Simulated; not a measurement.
A first try at a surface slab of YZn, space group Fm-3m, using the Python package of the program (0.2.0).

The cells in order, each with its output:

**Cell 1**
```python
import dft as az
from ase import Atoms
from ase.build import surface
import numpy as np
```

**Cell 2**
```python
atoms = Atoms(
    ["Y", "Zn"],
    scaled_positions=[
        [0.0, 0.0, 0.0],
        [0.0, 0.0, 0.0],
    ],
    cell=[
        [0.0, 2.962987, 2.962987],
        [2.962987, 0.0, 2.962987],
        [2.962987, 2.962987, 0.0],
    ],
    pbc=True,
)
# Miller indices count the vectors of the cell as typed
slab = surface(atoms, (1, 1, 0), 4, vacuum=6.0)
slab.pbc = True

print(slab.get_chemical_formula(), "area {:.3f} A^2, cell height {:.2f} A".format(np.linalg.norm(np.cross(slab.cell[0], slab.cell[1])), slab.cell[2, 2]))
```
Output:
```text
Y4Zn4 area 17.559 A^2, cell height 20.89 A
```

**Cell 3**
```python
def settings(structure):
    return (
        az.Crystal.from_ase(structure).calculation()
        .basis(510)
        .scf(tolerance=1e-08, max_iterations=80)
        .functional(az.Functional.PBESOL)
        .occupations("Methfessel-Paxton")
    )
```

**Cell 4**
```python
model = settings(slab).kpoints(4, 4, 1).electric_field(axis=3, dipole_correction=True).potential().forces()
outcome = model.run(threads=1)
rep = outcome.report
```
Output:
```text
Traceback (most recent call last):
  File "<cell 4>", line 2, in <module>
    outcome = model.run(threads=1)
  ...
dft.RefusalError: atoms 0 (Y) and 1 (Zn) coincide: fractional positions [0.0, 0.0, 0.2872330509880314] and [0.0, 0.0, 0.2872330509880314] are 0.00e0 Å apart, within the symmetry tolerance 1e-5 (fractional) on every axis — remove the duplicate or separate the sites (indices count the expanded atom list at the failing check: the typed cell's during the `space_group:` round-trip, otherwise the final one with `supercell:` and `defects:` applied)
```

Why does it end like this?

The fault: two atoms stand on one site, or all but. The change:

```diff
--- before
+++ after
@@
         [0.0, 0.0, 0.0],
-        [0.0, 0.0, 0.0],
+        [0.5, 0.5, 0.5],
     ],
```

The cells in order, each with its output:

(earlier cells as before)

```python
atoms = Atoms(
    ["Y", "Zn"],
    scaled_positions=[
        [0.0, 0.0, 0.0],
        [0.5, 0.5, 0.5],
    ],
    cell=[
        [0.0, 2.962987, 2.962987],
        [2.962987, 0.0, 2.962987],
        [2.962987, 2.962987, 0.0],
    ],
    pbc=True,
)
# Miller indices count the vectors of the cell as typed
slab = surface(atoms, (1, 1, 0), 4, vacuum=6.0)
slab.pbc = True

print(slab.get_chemical_formula(), "area {:.3f} A^2, cell height {:.2f} A".format(np.linalg.norm(np.cross(slab.cell[0], slab.cell[1])), slab.cell[2, 2]))
```

    Y4Zn4 area 17.559 A^2, cell height 20.89 A

```python
def settings(structure):
    return (
        az.Crystal.from_ase(structure).calculation()
        .basis(510)
        .scf(tolerance=1e-08, max_iterations=80)
        .functional(az.Functional.PBESOL)
        .occupations("Methfessel-Paxton")
    )
```

```python
model = settings(slab).kpoints(4, 4, 1).electric_field(axis=3, dipole_correction=True).potential().forces()
outcome = model.run(threads=1)
rep = outcome.report
```

    RunWarning: efield: at this solve's end the planar-averaged density reaches 2.41e-4 e/Å³ inside the ramp window [0.9021, 0.0979] (bound 1e-5 e/Å³); the window's nearer edge stands 3.96 Å from this solve's nearest atom along the axis. Its work functions, free energy, forces, stress, dipole, levels and responses can be off, and this figure does not tell by how much. The cell may have no vacuum [...]
    RunWarning: The output density's exchange-correlation potential varies sharply where the density is thin. Do not read a vacuum level from v_tot or v_xc, or from such a field of the output density. On a cell that repeats whose density bears no net charge and no dipole along the vacuum's axis use v_es (v_loc + v_h of the components); under efield.dipole_correction with no amplitude use v_es + [...]

```python
sorted(key for key in rep if key.endswith("_ev"))
```

    ['eigenvalues_ev', 'energy_sigma0_ev', 'entropy_ts_ev', 'fermi_energy_ev', 'free_energy_ev',
     'gap_by_band_count_ev', 'harris_foulkes_ev', 'internal_energy_ev', 'lagrangian_above_aufbau_ev',
     'lagrangian_ev', 'lagrangian_sigma0_ev', 'loop_eigenvalues_ev', 'loop_fermi_energy_ev',
     'occupations_fermi_energy_ev', 'residual_norms_ev']

```python
print(f"slab free energy {rep['free_energy_ev']:.4f} eV, Fermi level {rep['fermi_energy_ev']:.3f} eV")
for key, value in rep["work_function"].items():
    if isinstance(value, float):
        print(f"{key:34s} {value:12.5f}")
```

    slab free energy -28302.1350 eV, Fermi level 3.400 eV
    ramp_position                           0.95000
    ramp_width                              0.10000
    amplitude_v_ang                         0.00000
    dipole_field_v_ang                     -0.00000
    dipole_moment_e_ang                    -0.00001
    phi_plus_ev                             3.66611
    phi_minus_ev                            3.66601
    vacuum_level_plus_ev                    7.06642
    vacuum_level_minus_ev                   7.06632
    flatness_plus_ev_ang                    0.02898
    flatness_minus_ev_ang                   0.02898
    ramp_density_extremum_e_ang3            0.00024
    ramp_density_minimum_e_ang3             0.00001
    ramp_density_bound_e_ang3               0.00001
    ramp_density_effective_e_ang3           0.00024
    plane_spacing_ang                       0.13056

```python
# surface energy from the bulk energy at the same settings
bulk = settings(atoms).kpoints(7, 7, 7).run(threads=1).report
excess = rep["free_energy_ev"] - bulk["free_energy_ev"] * len(slab) / len(atoms)
area = np.linalg.norm(np.cross(slab.cell[0], slab.cell[1]))
print(f"mean surface energy {excess / (2 * area) * 16.02177:.3f} J/m^2 ({1000 * excess / (2 * area):.1f} meV/A^2)")
```

    mean surface energy 0.944 J/m^2 (58.9 meV/A^2)

```python
print("z (A) and force along z (eV/A)")
for site, force in sorted(zip(outcome.lattice.sites, rep["forces_ev_ang"]), key=lambda pair: pair[0].position_ang[2]):
    print(f"{site.symbol:3s} {site.position_ang[2]:8.3f} {force[2]:9.4f}")
```

    z (A) and force along z (eV/A)
    Y      6.000    0.1665
    Zn     6.000    0.3047
    Y      8.963   -0.2315
    Zn     8.963    0.0511
    Y     11.926    0.2315
    Zn    11.926   -0.0511
    Y     14.889   -0.1665
    Zn    14.889   -0.3047

Notes:
- Absolute energies stand on the zero of these potentials, so only differences at equal settings mean something. A total without «per atom» is that of the cell as typed.
- The density doesn't vanish in the vacuum (a short gap or a low cutoff), which blurs the vacuum level.
- For a metal this k-point mesh is coarse: on a finer one energies can move by several to tens of meV an atom and pressures by half a GPa or more, differences at one mesh by less.
- Only differences from the Fermi energy are physical; the zero of the scale is a convention.
- A gap by band count of zero or less means overlapping bands, a metal, and at an odd count of electrons it is no gap at all.
- This cell is a computed structure, which may not be the phase found in nature.
- Levels are Kohn-Sham eigenvalues on this mesh, without spin-orbit coupling.
- Warnings are shown shortened and without file and line.
- The slab is thin and cut from the structure as given; a cut can leave two unlike or polar faces, and the surface energy is then their mean. Miller indices refer to the vectors of the cell as typed, and the lattice isn't relaxed for this functional, so relaxation and surface energy can hold strain.
- Hardware and time: 12 s on 1 thread of Intel(R) Xeon(R) 6975P-C (Granite Rapids), with other jobs on the host, peak memory 0.76 GiB.

(Lines on the test bed's own set-up are left out of the output.)
